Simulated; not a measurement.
Runs of the program on RbCl. It takes space group Pm-3m (No. 221, cubic). Conventional cell: a = 3.936 Å, b = 3.936 Å, c = 3.936 Å, α = 90.00°, β = 90.00°, γ = 90.00°. Rb (site symmetry m-3m) has 8 Cl at 3.41 Å as nearest neighbours. Around Cl (site symmetry m-3m) lie 8 Rb at 3.41 Å. Measurements of this composition are mostly on another form, of space group No. 225.

```csv
task,level,potentials or basis,cell,k mesh,cutoff (eV),smearing,other keys,gap on the mesh (eV),pressure (GPa)
projected density of states,r2SCAN+rVV10,built-in PAW,as given,7 × 7 × 7,500,fixed,-,5.68,(a)
relaxation of the atoms,PBEsol,built-in PAW,"atoms relaxed from: atoms moved at random, drawn with an rms of 0.15 Å",5 × 5 × 5,420,methfessel-paxton 0.15 eV,scf.occupations.method = methfessel_paxton; …,4.81,-0.7
relaxation of cell and atoms,RPBE,PseudoDojo stringent (PBE files),relaxed from: cell strained at random at fixed volume,5 × 5 × 5,789,cold 0.05 eV,-,4.69,0.0
electron localisation function,r2SCAN0,JTH PAW,as given,4 × 4 × 4,930,cold 0.15 eV,-,(b),-0.1
Born charges and dielectric tensor,HSE03,PseudoDojo standard (PBE files),volume scaled by 1.25,4 × 4 × 4,789,fixed,-,5.19,-
```

Alike in all rows: no spin polarisation.

Problem. Fill in the values left out.

Solution. (a) -0.8; (b) 7.46.

Caveats: odd divisions of the mesh miss points on the zone boundary, where band edges often lie, so the gap on the mesh can be too wide (some runs); the PAW data sets come from PBE, with cores solved anew for the run's functional, which leaves a small shift of forces and pressure (some runs); the thresholds are loose for stress (some runs); the potentials were made for another functional, which shifts forces and pressure (some runs); the plane-wave basis is chosen anew once the cell has moved, so the energies of steps on either side of that aren't comparable (some runs).

A k mesh can miss the band edges, and the runs leave out spin-orbit coupling on Rb.

Runs at the PBE level aren't shown here.

Time and hardware: 5 timed runs behind this (inputs of 2 atoms) took 10 s to 7.8 min of wall time each (median 30 s), on one thread of Arm Neoverse V1. Of these: PBEsol relaxation, 15 s; RPBE cell relaxation, 30 s. Launch command: `dft run input.yaml --threads 1 --pin off --max-ram 2560MiB --backend cpu --events-out ev --progress --plain --runs-dir out`. Each time covers all that its run computed. The hosts were shared, so the times are rough. The program was a development build.
